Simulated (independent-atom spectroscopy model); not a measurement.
Calculated thin-foil intensities (RBEB ionisation, xraylib yields and rates) for an ideal detector. Only a fixed set of main lines is modelled (Kα, Kβ; from Sc Lℓ, Lη, Lα, Lβ1-4,6,15, Lγ1-3; from Gd Mα and Mβ, which are rough), and Siegbahn partners within 80 eV are merged at their weighted mean. Lines under 0.5 % are left out. Conditions: 120 keV beam, spectrum up to 20 keV.

Q: Every element of the compound shows at least one peak. Which elements are present, and in what ratio?

| energy (keV) | relative intensity |
| --- | --- |
| 1.254 | 77.7 |
| 2.767 | 3.7 |
| 2.957 | 1.1 |
| 3.133 | 100.0 |
| 3.317 | 38.6 |
| 3.389 | 9.7 |
| 3.430 | 0.72 |
| 3.528 | 10.1 |
| 3.718 | 4.0 |
| 3.951 | 1.8 |

In this model the signal per atom, relative to the largest, is 0.777 for the peak at 1.254, 1.00 for the peak at 3.133.

A: MgCd. Assignments: 1.254 Mg Kα1,2, 2.767 Cd Lℓ, 2.957 Cd Lη, 3.133 Cd Lα1,2, 3.317 Cd Lβ1, 3.389 Cd Lβ3,4, 3.430 Cd Lβ6, 3.528 Cd Lβ2,15, 3.718 Cd Lγ1, 3.951 Cd Lγ2,3. Intensity over signal per atom gives Mg 77.7/0.777 ≈ 100, Cd 100.0/1.00 ≈ 100, in the ratio 1 : 1.
